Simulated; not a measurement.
**How far is this ZnSe₂ from the hull?**

Level of theory: DFT PBE, scalar-relativistic, plane waves, PAW. All cells share a 420 eV cutoff and Γ-centred k meshes spaced at most about 0.3 Å⁻¹ (2π included). No spin polarisation.

Formation energies are uncorrected and refer to the elements' standard structures at the same level.

Temperature and zero-point effects are left out. The reference form of Se is held partly by dispersion forces, which this level lacks.

The competitors are the elements and 2 reference phases of this chemical system (from databases or known types: ZnSe, ZnSe2), relaxed at the same level; other known phases may be missing.

The candidate was reached from: a cell proposed by chemical analogy.

```cif
data_structure
_symmetry_space_group_name_H-M 'Pa-3'
_symmetry_Int_Tables_number 205
_cell_length_a 6.3641
_cell_length_b 6.3641
_cell_length_c 6.3641
_cell_angle_alpha 90.000
_cell_angle_beta 90.000
_cell_angle_gamma 90.000
_cell_volume 257.75
loop_
_atom_site_label
_atom_site_type_symbol
_atom_site_symmetry_multiplicity
_atom_site_Wyckoff_symbol
_atom_site_fract_x
_atom_site_fract_y
_atom_site_fract_z
_atom_site_occupancy
Zn1 Zn 4 a 0.50000 0.50000 0.00000 1
Se1 Se 8 c 0.10863 0.89137 0.39137 1
```

The lowest competing mixture at this composition:

| phase | space group | source | share of atoms | ΔE_f (eV/atom) |
| --- | --- | --- | --- | --- |
| Se | - | element | 0.3333 | 0.000 |
| ZnSe | F-43m (No. 216) | Materials Project | 0.6667 | -0.713 |

Task: What are the hull's energy here, the candidate's formation energy and its margin?

Result: The hull lies at -0.475 eV/atom, the weighted sum of the last column. The candidate has -0.329 eV/atom, which is 146 meV/atom above it (147 meV/atom from unrounded values). The same end was reached from a Materials Project cell. It is metastable at best. Whether it is a true minimum wasn't tested by phonons. It has the pyrite type. It holds Se–Se pairs (shortest 2.39 Å).
